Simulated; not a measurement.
# LiGaO$_{2}$: all-electron results

```xyz
4
Lattice="1.4557 0.8404 4.8220 -1.4557 0.8404 4.8220 0.0000 -1.6808 4.8220" Properties=species:S:1:pos:R:3 pbc="T T T"
Li    0.0000    0.0000    0.0000
Ga    0.0000    0.0000    7.2330
O     0.0000    0.0000    3.4964
O     0.0000    0.0000   10.9696
```

Atoms are numbered in the order listed.

The cell comes from COD entry 1541860, which wasn't checked; take it as a given geometry.

Levels of theory: DFT, PBE, all-electron LAPW, scalar-relativistic; DFT, PBE, PAW with the program's default frozen-core files, scalar-relativistic.

For LAPW: a Γ-centred 10×10×10 k mesh, Fermi–Dirac smearing of 0.03 eV, basis error target 1 meV/atom, no spin polarisation. PAW takes a cutoff of 420 eV at this cell. The runs share mesh, smearing and spin set-up. Values come from LAPW unless marked.

```yaml
Stress_xx_yy_zz_compression_positive: 6.56, 6.56, 5.03 GPa
Largest_force: 0.290 eV/Å on O3
Bader_charges_from_the_PAW_run: Li1 +0.89, Ga2 +1.86, O3 -1.38 e
Löwdin_charges_with_0.11_e_of_the_cell_spilling_out_of_the_atomic_basis_so_their_sizes_and_signs_hang_on_that_basis: Li1 0.78, Ga2 0.93, O3 -0.80 e
Volume_per_atom: 8.85 Å³
```

(1) Pressure at this cell: what does the calculation give?

(2) Predict this quantity. Smallest direct gap on the path.

(3) Band gap: what does the calculation give?

Answers

(1) 6.05 GPa.

(2) 4.29 eV.

(3) 4.11 eV, indirect from the line Γ–S0 (0.343, -0.343, 0) to Γ.

Of two timed runs behind this (inputs of 4 atoms), the shorter took 41 s of wall time and the longer 92 s, on one thread of Arm Neoverse V1. Launch command: `dft run input.yaml --threads 1 --pin off --max-ram 3072MiB --backend cpu --events-out ev --progress --plain --runs-dir out`. The hosts were shared with other jobs. The program was a development build.
